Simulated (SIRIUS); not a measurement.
# TiTe (P1) in SIRIUS: single point with PBE

Aim: the single point of TiTe with PBE.

Everything below comes from runs of SIRIUS 7.12.0. Logs are shortened: lines on timing, memory, paths and dates and some standing lists are left out, and cuts for length are marked. The log counts tension as positive stress, the text compression.

## (1) The cell of the first run

The typed cell holds 4 atoms: a = 3.842 Å, b = 3.842 Å, c = 6.403 Å, α = 90.00°, β = 90.00°, γ = 120.00°.

## (2) Single point, PBE (atoms moved at random)

The input, sirius.json:

```json
{
  "control": {
    "processing_unit": "cpu",
    "std_evp_solver_name": "lapack",
    "gen_evp_solver_name": "lapack",
    "verbosity": 2,
    "print_forces": true,
    "ortho_rf": true,
    "use_second_variation": true,
    "rmt_max": 3.0,
    "num_bands_to_print": 24,
    "save_wf": true
  },
  "parameters": {
    "electronic_structure_method": "full_potential_lapwlo",
    "xc_functionals": ["XC_GGA_X_PBE", "XC_GGA_C_PBE"],
    "core_relativity": "dirac",
    "valence_relativity": "iora",
    "num_fv_states": 49,
    "smearing": "fermi_dirac",
    "smearing_width": 0.0018374661,
    "pw_cutoff": 20,
    "gk_cutoff": 3.74,
    "lmax_apw": 11,
    "lmax_rho": 8,
    "lmax_pot": 8,
    "num_mag_dims": 0,
    "auto_rmt": 0,
    "ngridk": [8, 8, 4],
    "shiftk": [0, 0, 0],
    "num_dft_iter": 80,
    "energy_tol": 1e-07,
    "density_tol": 1e-05,
    "use_symmetry": true
  },
  "settings": {"tol_ne": 1e-10},
  "iterative_solver": {"type": "exact"},
  "mixer": {"type": "anderson", "beta": 0.5, "max_history": 8},
  "unit_cell": {
    "lattice_vectors": [[7.2603277708, 0.0, 0.0], [-3.6301638854, 6.2876282892, 0.0], [0.0, 0.0, 12.099916376]],
    "atom_types": ["Te", "Ti"],
    "atom_files": {"Te": "Te.json", "Ti": "Ti.json"},
    "atoms": {
      "Te": [[0.678048, 0.333316, 0.756429], [0.339553, 0.666155, 0.246331]],
      "Ti": [[0.005624, 0.003335, 0.49866], [-0.010231, -0.001929, 0.001304]]
    }
  }
}
```

The input, Te.json:

```json
{
  "name": "tellurium",
  "symbol": "Te",
  "number": 52,
  "mass": 127.6,
  "rmin": 1e-06,
  "rmt": 2.5,
  "nrmt": 800,
  "rinf": 14.28,
  "core": "1s2s2p3s3p3d",
  "valence": [
    {"basis": [{"enu": 0.15, "dme": 0, "n": 0, "auto": 0}, {"enu": 0.15, "dme": 1, "n": 0, "auto": 0}]},
    {"l": 0, "n": 1, "basis": [{"enu": 0.1309, "dme": 0, "n": 0, "auto": 0}]},
    {"l": 1, "n": 2, "basis": [{"enu": 0.25, "dme": 0, "n": 0, "auto": 0}]},
    {"l": 2, "n": 3, "basis": [{"enu": 0.25, "dme": 0, "n": 0, "auto": 0}]},
    {"l": 3, "n": 4, "basis": [{"enu": 0.25, "dme": 0, "n": 0, "auto": 0}]}
  ],
  "lo": [
    {
      "l": 0,
      "basis": [{"enu": 0.1309, "dme": 0, "n": 0, "auto": 0}, {"enu": 0.1309, "dme": 1, "n": 0, "auto": 0}]
    },
    {
      "l": 0,
      "basis": [{"enu": -5.5339, "dme": 0, "n": 4, "auto": 1}, {"enu": -5.5339, "dme": 1, "n": 4, "auto": 1}]
    },
    {
      "l": 0,
      "basis": [{"enu": -5.5339, "dme": 1, "n": 4, "auto": 1}, {"enu": 0.1309, "dme": 0, "n": 0, "auto": 0}]
    },
    {
      "l": 0,
      "basis": [{"enu": 0.1309, "dme": 0, "n": 0, "auto": 0}, {"enu": 2.6909, "dme": 0, "n": 0, "auto": 0}]
    },
    {"l": 1, "basis": [{"enu": 0.25, "dme": 0, "n": 0, "auto": 0}, {"enu": 0.25, "dme": 1, "n": 0, "auto": 0}]},
    {
      "l": 1,
      "basis": [{"enu": -3.716, "dme": 0, "n": 4, "auto": 1}, {"enu": -3.716, "dme": 1, "n": 4, "auto": 1}]
    },
    {"l": 1, "basis": [{"enu": -3.716, "dme": 1, "n": 4, "auto": 1}, {"enu": 0.25, "dme": 0, "n": 0, "auto": 0}]},
    {"l": 1, "basis": [{"enu": 0.25, "dme": 0, "n": 0, "auto": 0}, {"enu": 3.194, "dme": 0, "n": 0, "auto": 0}]},
    {"l": 2, "basis": [{"enu": 0.25, "dme": 0, "n": 0, "auto": 0}, {"enu": 0.25, "dme": 1, "n": 0, "auto": 0}]},
    {
      "l": 2,
      "basis": [{"enu": -1.0602, "dme": 0, "n": 4, "auto": 1}, {"enu": -1.0602, "dme": 1, "n": 4, "auto": 1}]
    },
    {
      "l": 2,
      "basis": [{"enu": -1.0602, "dme": 1, "n": 4, "auto": 1}, {"enu": 0.25, "dme": 0, "n": 0, "auto": 0}]
    },
    {"l": 2, "basis": [{"enu": 0.25, "dme": 0, "n": 0, "auto": 0}, {"enu": 3.578, "dme": 0, "n": 0, "auto": 0}]},
    {"l": 3, "basis": [{"enu": 0.25, "dme": 0, "n": 0, "auto": 0}, {"enu": 0.25, "dme": 1, "n": 0, "auto": 0}]},
    {"l": 3, "basis": [{"enu": 0.25, "dme": 0, "n": 0, "auto": 0}, {"enu": 3.034, "dme": 0, "n": 0, "auto": 0}]}
  ],
  "free_atom": [... radial grid and density of the free atom, the start of the SCF ...]
}
```

The input, Ti.json:

```json
{
  "name": "titanium",
  "symbol": "Ti",
  "number": 22,
  "mass": 47.867,
  "rmin": 1e-06,
  "rmt": 2.35,
  "nrmt": 800,
  "rinf": 17.51,
  "core": "1s2s2p",
  "valence": [
    {"basis": [{"enu": 0.15, "dme": 0, "n": 0, "auto": 0}, {"enu": 0.15, "dme": 1, "n": 0, "auto": 0}]},
    {"l": 0, "n": 1, "basis": [{"enu": 0.25, "dme": 0, "n": 0, "auto": 0}]},
    {"l": 1, "n": 2, "basis": [{"enu": 0.25, "dme": 0, "n": 0, "auto": 0}]},
    {"l": 2, "n": 3, "basis": [{"enu": 0.25, "dme": 0, "n": 0, "auto": 0}]},
    {"l": 3, "n": 4, "basis": [{"enu": 0.25, "dme": 0, "n": 0, "auto": 0}]}
  ],
  "lo": [
    {"l": 0, "basis": [{"enu": 0.25, "dme": 0, "n": 0, "auto": 0}, {"enu": 0.25, "dme": 1, "n": 0, "auto": 0}]},
    {
      "l": 0,
      "basis": [{"enu": -1.8703, "dme": 0, "n": 3, "auto": 1}, {"enu": -1.8703, "dme": 1, "n": 3, "auto": 1}]
    },
    {
      "l": 0,
      "basis": [{"enu": -1.8703, "dme": 1, "n": 3, "auto": 1}, {"enu": 0.25, "dme": 0, "n": 0, "auto": 0}]
    },
    {"l": 0, "basis": [{"enu": 0.25, "dme": 0, "n": 0, "auto": 0}, {"enu": 3.1472, "dme": 0, "n": 0, "auto": 0}]},
    {"l": 1, "basis": [{"enu": 0.25, "dme": 0, "n": 0, "auto": 0}, {"enu": 0.25, "dme": 1, "n": 0, "auto": 0}]},
    {
      "l": 1,
      "basis": [{"enu": -1.0103, "dme": 0, "n": 3, "auto": 1}, {"enu": -1.0103, "dme": 1, "n": 3, "auto": 1}]
    },
    {
      "l": 1,
      "basis": [{"enu": -1.0103, "dme": 1, "n": 3, "auto": 1}, {"enu": 0.25, "dme": 0, "n": 0, "auto": 0}]
    },
    {"l": 1, "basis": [{"enu": 0.25, "dme": 0, "n": 0, "auto": 0}, {"enu": 3.5818, "dme": 0, "n": 0, "auto": 0}]},
    {"l": 2, "basis": [{"enu": 0.25, "dme": 0, "n": 0, "auto": 0}, {"enu": 0.25, "dme": 1, "n": 0, "auto": 0}]},
    {"l": 2, "basis": [{"enu": 0.25, "dme": 1, "n": 0, "auto": 0}, {"enu": 0.25, "dme": 2, "n": 0, "auto": 0}]},
    {"l": 2, "basis": [{"enu": 0.25, "dme": 0, "n": 0, "auto": 0}, {"enu": 3.0748, "dme": 0, "n": 0, "auto": 0}]},
    {"l": 3, "basis": [{"enu": 0.25, "dme": 0, "n": 0, "auto": 0}, {"enu": 0.25, "dme": 1, "n": 0, "auto": 0}]},
    {"l": 3, "basis": [{"enu": 0.25, "dme": 0, "n": 0, "auto": 0}, {"enu": 3.4007, "dme": 0, "n": 0, "auto": 0}]}
  ],
  "free_atom": [... radial grid and density of the free atom, the start of the SCF ...]
}
```

The input, sirius_start.json:

```json
{
  "control": {
    "processing_unit": "cpu",
    "std_evp_solver_name": "lapack",
    "gen_evp_solver_name": "lapack",
    "verbosity": 1,
    "print_forces": false,
    "ortho_rf": true,
    "use_second_variation": true,
    "rmt_max": 3.0,
    "num_bands_to_print": 24,
    "save_wf": false
  },
  "parameters": {
    "electronic_structure_method": "full_potential_lapwlo",
    "xc_functionals": ["XC_LDA_X", "XC_LDA_C_PW"],
    "core_relativity": "dirac",
    "valence_relativity": "iora",
    "num_fv_states": 49,
    "smearing": "fermi_dirac",
    "smearing_width": 0.0055123983,
    "pw_cutoff": 20,
    "gk_cutoff": 3.0,
    "lmax_apw": 11,
    "lmax_rho": 8,
    "lmax_pot": 8,
    "num_mag_dims": 0,
    "auto_rmt": 0,
    "ngridk": [3, 3, 2],
    "shiftk": [0, 0, 0],
    "num_dft_iter": 30,
    "energy_tol": 0.01,
    "density_tol": 0.05,
    "use_symmetry": true
  },
  "settings": {"tol_ne": 1e-10},
  "iterative_solver": {"type": "exact"},
  "mixer": {"type": "anderson", "beta": 0.5, "max_history": 8},
  "unit_cell": {
    "lattice_vectors": [[7.2603277708, 0.0, 0.0], [-3.6301638854, 6.2876282892, 0.0], [0.0, 0.0, 12.099916376]],
    "atom_types": ["Te", "Ti"],
    "atom_files": {"Te": "Te.json", "Ti": "Ti.json"},
    "atoms": {
      "Te": [[0.678048, 0.333316, 0.756429], [0.339553, 0.666155, 0.246331]],
      "Ti": [[0.005624, 0.003335, 0.49866], [-0.010231, -0.001929, 0.001304]]
    }
  }
}
```

Potentials or basis: all-electron FP-LAPW, apw+lo standard.

The run is started by

```bash
> OMP_NUM_THREADS=1 sirius.scf --input=sirius_start.json --output=start.json
> OMP_NUM_THREADS=1 sirius.scf --input=sirius.json --output=output.json --task=1
```

Log:

```text
[info] SIRIUS version : 7.12.0
[info] number of MPI ranks           : 1
[info] MPI grid                      : 1 1
[info] maximum number of OMP threads : 1
[fft] FFT context for density and potential
[fft] =====================================
[fft]   plane wave cutoff                     : 20
[fft]   grid size                             : 50 50 80   total : 200000
[fft]   grid limits                           : -24 25   -24 25   -39 40
[fft]   number of G-vectors within the cutoff : 74591
[fft]   number of G-shells                    : 3671
[fft] FFT context for coarse grid
[fft] =====================================
[fft]   plane wave cutoff                     : 7.48
[fft]   grid size                             : 20 20 32   total : 12800
[fft]   grid limits                           : -9 10   -9 10   -15 16
[fft]   number of G-vectors within the cutoff : 3899
[fft]   number of G-shells                    : 248
[unit cell] lattice vectors
[unit cell]   a1 :       7.2603277708      0.0000000000      0.0000000000
[unit cell]   a2 :      -3.6301638854      6.2876282892      0.0000000000
[unit cell]   a3 :       0.0000000000      0.0000000000     12.0999163760
[unit cell] reciprocal lattice vectors
[unit cell]   b1 :       0.8654134504      0.4996466886     -0.0000000000
[unit cell]   b2 :       0.0000000000      0.9992933771      0.0000000000
[unit cell]   b3 :       0.0000000000     -0.0000000000      0.5192751017
[unit cell] unit cell volume :       552.36411414 [a.u.^3]
[unit cell] 1/sqrt(omega)    :         0.04254880
[unit cell] MT volume        :       239.62288526 (43.38%)
[unit cell] IT volume        :       312.74122888 (56.62%)
[unit cell] number of atom types : 2
[unit cell] type id : 0 symbol : Te mt_radius :   2.500000 num_atoms : 2
[unit cell] type id : 1 symbol : Ti mt_radius :   2.350000 num_atoms : 2
[unit cell] total number of atoms : 4
[unit cell] number of symmetry classes : 4
[unit cell] atom id  type id  class id             position                      vector_field
[unit cell] ------------------------------------------------------------------------------------------
[unit cell]      0        0        0      0.67805   0.33332   0.75643      0.00000   0.00000   0.00000
[... 542 lines left out ...]
[generate_core_charge_density]   n,l,k : 2 1 1  energy :        -166.36715925
[generate_core_charge_density]   n,l,k : 2 1 2  energy :        -156.27810407
[generate_core_charge_density]   n,l,k : 3 0 1  energy :         -34.95759021
[generate_core_charge_density]   n,l,k : 3 1 1  energy :         -30.33927878
[generate_core_charge_density]   n,l,k : 3 1 2  energy :         -28.45861517
[generate_core_charge_density]   n,l,k : 3 2 2  energy :         -20.31474213
[generate_core_charge_density]   n,l,k : 3 2 3  energy :         -19.92144153
[generate_core_charge_density] atom class : 1
[generate_core_charge_density]   n,l,k : 1 0 1  energy :       -1161.12188379
[... 55 lines left out ...]
[find] valence_eval_sum               :    -101.93605993
[find] core_eval_sum                  :   -9139.83729532
[find] kinetic energy                 :   16094.36622927
[find] enuc                           :  -18575.52354060
[find] <rho|V^{XC}>                   :    -569.55082735
[find] <rho|E^{XC}>                   :    -436.94039983
[find] <mag|B^{XC}>                   :       0.00000000
[find] <rho|V^{H}>                    :  -24766.58875715
[find] smearing (-TS)                 :      -0.00128472
[find] SCF correction                 :       0.00000700
[find] Total energy                   :  -15301.39208274 (Ha),  -30602.78416548 (Ry)
[find] Free energy (E-TS)             :  -15301.39336746 (Ha),  -30602.78673492 (Ry)
[find] band gap (eV)                  :       0.00000000
[find] Efermi                         :       0.35030274
[find] iteration : 13, RMS (target) : 5.0544e-06 (1.0000e-05) , energy difference (target) : -8.8730e-09 (1.0000e-07)
[find] converged after 14 SCF iterations!
[find] Charges and magnetic moments
[find] --------------------------------------------------------------------------------
[find] atom      charge    core leakage
[find] --------------------------------------------------------------------------------
[find]    0   49.882278    1.338783e-11
[find]    1   49.890499    1.330413e-11
[find]    2   20.310234    1.059070e-09
[find]    3   20.364458    1.062798e-09
[find] total core leakage    : 2.14856048e-09
[find] interstitial charge   : 7.552526
[find] total charge          : 147.999995
[find] Energy
[find] --------------------------------------------------------------------------------
[find] valence_eval_sum               :    -101.93605993
[find] core_eval_sum                  :   -9139.83729532
[find] kinetic energy                 :   16094.36622927
[find] enuc                           :  -18575.52354060
[find] <rho|V^{XC}>                   :    -569.55082735
[find] <rho|E^{XC}>                   :    -436.94039983
[find] <mag|B^{XC}>                   :       0.00000000
[find] <rho|V^{H}>                    :  -24766.58875715
[find] smearing (-TS)                 :      -0.00128472
[find] SCF correction                 :       0.00000700
[find] Total energy                   :  -15301.39208274 (Ha),  -30602.78416548 (Ry)
[find] Free energy (E-TS)             :  -15301.39336746 (Ha),  -30602.78673492 (Ry)
[find] band gap (eV)                  :       0.00000000
[find] Efermi                         :       0.35030274
[ground_state]
[ground_state] ==== total Forces in Ha/bohr =====
[ground_state] atom:    0, force:      -0.0083994      0.0008250     -0.0107283
[ground_state] atom:    1, force:      -0.0048668      0.0002041      0.0082475
[ground_state] atom:    2, force:       0.0011067     -0.0021016      0.0030122
[ground_state] atom:    3, force:       0.0122080      0.0010690     -0.0005201
[ground_state] ==== contribution from density =====
[ground_state] atom:    0, force:      -0.0643491      0.0054634     -0.0424014
[ground_state] atom:    1, force:      -0.0471967      0.0024718      0.0159210
[ground_state] atom:    2, force:       0.0057838      0.0030199     -0.0040642
[ground_state] atom:    3, force:      -0.0108662     -0.0024406      0.0015805
[ground_state] ==== contribution from Hartree potential =====
[ground_state] atom:    0, force:       0.0486116     -0.0038991      0.0269902
[ground_state] atom:    1, force:       0.0367876     -0.0020055     -0.0061335
[ground_state] atom:    2, force:      -0.0008189     -0.0056760      0.0090988
[ground_state] atom:    3, force:       0.0295828      0.0032915     -0.0016820
[ground_state] ==== contribution from IBS =====
[ground_state] atom:    0, force:       0.0073381     -0.0007393      0.0046829
[ground_state] atom:    1, force:       0.0055423     -0.0002621     -0.0015400
[ground_state] atom:    2, force:      -0.0038582      0.0005545     -0.0020224
[ground_state] atom:    3, force:      -0.0065086      0.0002180     -0.0004186
```

It took 24 min on 1 thread of Arm Neoverse V2, shared host; peak memory 1.7 GiB.

Results:

```
Free energy                                       : -416372.1250 eV
Largest force                                     : 0.702 eV/Å
Band gap on the k mesh                            : none (metal or under the smearing width)
All electrons inside the program's atomic spheres : Te 49.88, 49.89; Ti 20.31, 20.36 (radii Te 2.5, Ti 2.35 bohr)
```

Forces on the atoms (eV/Å):
```
Te  -0.432  0.042 -0.552
Te  -0.250  0.010  0.424
Ti   0.057 -0.108  0.155
Ti   0.628  0.055 -0.027
```

Levels at points of the mesh, in eV from the Fermi level:
```csv
k point,band 34,band 35,band 36,band 37,band 38,band 39
"(0.00, 0.00, 0.00)",-0.96,-0.94,-0.51,-0.50,-0.42,-0.37
"(0.50, 0.00, 0.00)",-3.05,-1.91,-0.07,0.54,0.70,0.82
"(0.00, 0.50, 0.00)",-3.06,-1.89,-0.09,0.54,0.69,0.81
"(0.50, 0.50, 0.00)",-3.05,-1.90,-0.09,0.55,0.69,0.81
"(0.00, 0.00, 0.50)",-2.79,-0.09,-0.08,-0.04,-0.01,0.22
"(0.50, 0.00, 0.50)",-3.47,-0.93,-0.91,0.81,0.86,1.04
"(0.00, 0.50, 0.50)",-3.45,-0.94,-0.90,0.81,0.86,1.03
"(0.50, 0.50, 0.50)",-3.41,-0.97,-0.88,0.81,0.86,1.03
```

Spin-orbit coupling is left out, which matters for the levels of Te.
